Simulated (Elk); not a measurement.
NdAl: Fourier components of the all-electron density

```
Nd Al
1.0
     3.73000    0.00000    0.00000
     0.00000    3.73000    0.00000
     0.00000    0.00000    3.73000
Nd Al
1 1
Cartesian
  1.8650 1.8650 1.8650
  0.0000 0.0000 0.0000
```

Atoms are numbered in the order listed.

The conventional cell has a = 3.730 Å, b = 3.730 Å, c = 3.730 Å, α = 90.00°, β = 90.00°, γ = 90.00°. Around Nd (atom 1) lie 8 Al at 3.23 Å. Al (atom 2) is surrounded by 8 Nd at 3.23 Å.

The cell is COD entry 9008801, as deposited and not checked against the literature; nothing was relaxed.

Where the f shell is localised, expect the real compound to differ from this run without U.

Runs of this kind can end on a higher state of the open shell or of the magnetic order, so this needn't be the ground state of the method.

No spin–orbit coupling, which matters for the heavy atoms here.

Theory: DFT, PBE, all-electron APW+lo, Dirac cores, scalar-relativistic bands (Elk 11.2.3 with local patches).

Settings: a Γ-centred 9×9×9 k mesh, Fermi–Dirac smearing of 0.0272 eV, R·Kmax = 8 on the mean sphere radius, lmax = 10, spin-polarised from start moments Nd1 up, ending with a cell moment of 3.83 μB; local orbitals for empty d or f shells were added to the species files; no run of a second program bears this one out, and levels, gaps and moments can depend on Elk's basis and start.

|F| is in electrons for the cell listed above (2 atoms), for atoms at rest (no thermal factor, no anomalous dispersion); h k l refer to that cell's reciprocal vectors, one member of each set of equal d and |F|.

```tsv
h k l	count	d (Å)	sin θ/λ (1/Å)	F modulus (e)
1 0 0	6	3.7300	0.134	42.46
1 -1 0	12	2.6375	0.190	58.33
1 1 1	8	2.1535	0.232	37.71
0 0 2	6	1.8650	0.268	?
1 2 0	24	1.6681	0.300	34.19
1 -2 1	24	1.5228	0.328	47.93
0 2 -2	12	1.3188	0.379	44.75
0 3 0	6	1.2433	0.402	29.88
1 -2 2	24	1.2433	0.402	29.88
3 1 0	24	1.1795	0.424	?
1 -3 1	24	1.1246	0.445	28.46
2 -2 -2	8	1.0768	0.464	?
```

(1) Fill in the row 0 0 2.

(2) Fill in the row 2 -2 -2.

(3) Fill in the row 3 1 0.

(4) What is F(000)?

Answers

(1) |F| = 52.17 e.

(2) |F| = 39.91 e.

(3) |F| = 42.15 e.

(4) The number of electrons in the cell, 73.

The Elk run behind this (2 atoms in its input) took 2.7 min (wall time) on one thread of Intel Xeon Platinum 8559C (Emerald Rapids). Command: `OMP_NUM_THREADS=1 elk`. The host was shared, so the time is rough.
